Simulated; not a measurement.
CrAgS2:

```xyz
4
Lattice="1.7487 1.0096 6.8270 -1.7487 1.0096 6.8270 0.0000 -2.0192 6.8270" Properties=species:S:1:pos:R:3 pbc="T T T"
Ag    0.0000    0.0000   17.2860
Cr    0.0000    0.0000    0.0000
S     0.0000    0.0000    5.4459
S     0.0000    0.0000   14.9245
```

Base run:

- Program: an electronic-structure code
- Functional: LDA
- Potentials or basis: all-electron LAPW, scalar-relativistic
- Cutoff: 266 eV (chosen from the basis error)
- Basis error allowed: 0.002 eV/atom
- k mesh: 9 × 9 × 9
- Occupations: fermi-dirac, width 0.05 eV
- Spin: collinear spin, ferromagnetic start
- Starting moments: [0.0, 3.0, 0.0, 0.0] μB

Its results: band gap on the k mesh 0.44 eV, indirect (least direct gap 0.65 eV); pressure -7.1 GPa; net moment 3.00 μB per cell; site moments Ag +0.02; Cr +2.88; S -0.01, -0.05 μB; largest force 0.636 eV/Å.

Q: After a change of settings the same cell gave: band gap on the k mesh 0.76 eV, indirect (least direct gap 0.92 eV); pressure 1.1 GPa; net moment 3.00 μB per cell; site moments Ag +0.02; Cr +2.91; S -0.02, -0.05 μB; largest force 0.546 eV/Å. Which change was it?
A. functional from LDA to r2SCAN
B. functional from LDA to PBEsol
C. functional from LDA to PBE

A: C.

PBE binds less tightly than LDA, so the same cell stands under more pressure.

Caveats: a cell with one magnetic atom can't hold antiferromagnetic order, which such compounds often take.

Wall times with 4 atoms in the input: PBEsol band structure, 3.5 min; LDA band structure, 3.7 min; PBE band structure, 4.4 min; r2SCAN band structure, 4.8 min. They ran on 4 threads of AMD EPYC 7571. Launch command: `dft run input.yaml --threads 4 --pin off --max-ram 12288MiB --backend cpu --events-out ev --progress --plain --runs-dir out`. Each time covers all that its run computed. The hosts were shared, and the program was a development build.
